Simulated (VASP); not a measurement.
H4CN2O: electric field gradients with PBE

Crystal: H4CN2O.

```
H C N O
1.0
     5.57800    0.00000    0.00000
     0.00000    5.57800    0.00000
     0.00000    0.00000    4.68600
H C N O
8 2 4 2
Cartesian
  1.4207 4.2097 1.3360
  4.2097 4.1573 3.3500
  4.1573 1.3683 1.3360
  1.3683 1.4207 3.3500
  0.7982 3.5872 4.5192
  3.5872 4.7798 0.1668
  4.7798 1.9908 4.5192
  1.9908 0.7982 0.1668
  0.0000 2.7890 1.5382
  2.7890 0.0000 3.1478
  0.8075 3.5965 0.8366
  3.5965 4.7705 3.8494
  4.7705 1.9815 0.8366
  1.9815 0.8075 3.8494
  0.0000 2.7890 2.7941
  2.7890 0.0000 1.8919
```

* Program: VASP 6.6.1
* Task: electric field gradients
* Functional: PBE
* Potentials or basis: VASP PAW PBE potentials, release 64 (H, C, N, O)
* Cutoff: 520 eV
* k mesh: 4 × 4 × 5
* Occupations: fermi-dirac, width 0.02 eV
* Spin: no spin polarisation
* Dipole correction: no
* Further INCAR settings: LREAL = Auto; ALGO = Fast; EDIFF = 1e-08; NBANDS = 38

* Pressure: 5.3 GPa
* Largest force: 1.260 eV/Å
* Band gap on the k mesh: 5.18 eV, direct

Forces in eV/Å, atoms in the order of the input:
```
H    0.540  0.540  0.260
H    0.540 -0.540 -0.260
H   -0.540 -0.540  0.260
H   -0.540  0.540 -0.260
H    0.028  0.028 -0.638
H    0.028 -0.028  0.638
H   -0.028 -0.028 -0.638
H   -0.028  0.028  0.638
C    0.000  0.000 -0.720
C    0.000  0.000  0.720
N   -0.097 -0.097  0.097
N   -0.097  0.097 -0.097
N    0.097  0.097  0.097
N    0.097 -0.097 -0.097
O    0.000  0.000  1.260
O    0.000  0.000 -1.260
```

Stress tensor (GPa, compression positive):
```
3.86 0.00 0.00
0.00 3.86 0.00
0.00 0.00 8.22
```

Levels at points of the mesh, in eV from the valence-band top:
```tsv
k point	band 21	band 22	band 23	band 24	band 25	band 26	band 27	band 28
(0.00, 0.00, 0.00)	-1.05	-0.61	-0.61	0.00	5.18	6.02	6.02	8.02
(0.50, 0.00, 0.00)	-0.73	-0.73	-0.31	-0.31	5.75	5.75	6.80	6.80
(0.50, 0.50, 0.00)	-0.65	-0.65	-0.24	-0.24	5.63	5.63	7.19	7.19
```

Electric field gradients, principal values (V/Å²):
```csv
atom,Vxx,Vyy,Vzz
1 H,-15.504,-21.933,37.436
2 H,-15.504,-21.933,37.436
3 H,-15.504,-21.933,37.436
4 H,-15.504,-21.933,37.436
5 H,-15.289,-21.609,36.897
6 H,-15.289,-21.609,36.897
7 H,-15.289,-21.609,36.897
8 H,-15.289,-21.609,36.897
9 C,-16.076,-18.730,34.806
10 C,-16.076,-18.730,34.806
11 N,26.482,48.157,-74.639
12 N,26.482,48.157,-74.639
13 N,26.482,48.157,-74.639
14 N,26.482,48.157,-74.639
15 O,3.741,118.267,-122.009
16 O,3.741,118.267,-122.009
```

Wall time 2.6 min on 1 thread of Intel(R) Xeon(R) 6975P-C (Granite Rapids), with other jobs on the host, peak memory 0.25 GiB.

Caveat: the standard files for N, O and F lose accuracy on very short bonds; an odd mesh through Γ misses points on the zone boundary, where band edges often lie; forces of over 1 eV/Å show positions far from the minimum, so gaps and moduli don't describe the material at rest. PBE gaps usually lie below the measured ones, often by a third to a half.
